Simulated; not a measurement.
Crystal: LaGe2Pd2.

```
CELL_PARAMETERS angstrom
-2.19478 2.19478 5.05204
2.19478 -2.19478 5.05204
2.19478 2.19478 -5.05204
ATOMIC_POSITIONS crystal
La 0.00000 0.00000 0.00000
Pd 0.75000 0.25000 0.50000
Pd 0.25000 0.75000 0.50000
Ge 0.37587 0.37587 0.00000
Ge 0.62413 0.62413 0.00000
```

The cell is a database's computed one.

| Item | Value |
| --- | --- |
| Program | unnamed code |
| Task | relaxation of cell and atoms |
| Functional | BLYP |
| Potentials or basis | built-in PAW |
| Cutoff | 420 eV (not typed: the program's choice for these potentials) |
| k mesh | 9 × 9 × 9 |
| Occupations | fermi-dirac, width 0.05 eV |
| Spin | no spin polarisation |

At the start: volume 19.47 Å³/atom.

**Question.** Where does the relaxation end?

**Answer.** It ends after 6 steps and the volume is 21.10 Å³/atom (+8.4 %); space group I4/mmm (No. 139, to 0.05 Å).

Step by step:
```tsv
step	energy change (eV)	largest force (eV/Å)	volume (Å³)
1	0.0000	0.1950	97.34
2	-0.1791	0.1002	108.09
3	-0.1966	0.0290	105.85
4	-0.1969	0.0218	105.67
5	-0.1971	0.0008	105.50
6	-0.1988	0.0008	105.50
```

Final structure:
```
La Pd Ge
1.0
    -2.26747    2.26747    5.12967
     2.26747   -2.26747    5.12967
     2.26747    2.26747   -5.12967
La Pd Ge
1 2 2
Direct
  0.00000 0.00000 0.00000
  0.75000 0.25000 0.50000
  0.25000 0.75000 0.50000
  0.37400 0.37400 0.00000
  0.62600 0.62600 0.00000
```

Caveat: the plane-wave basis is chosen anew once the cell has moved, so the energies of steps on either side of that aren't comparable; the PAW data sets come from PBE, with cores solved anew for the run's functional, which leaves a small shift of forces and pressure.

The BLYP cell relaxation behind this (5 atoms in its input) took 56 s (wall time) on 2 threads of Arm Neoverse V2, with a peak memory of 0.63 GiB. Command: `dft run input.yaml --threads 2 --pin off --max-ram 5632MiB --backend cpu --events-out ev --progress --plain --runs-dir out`. The host was shared with other jobs. The program was a development build.
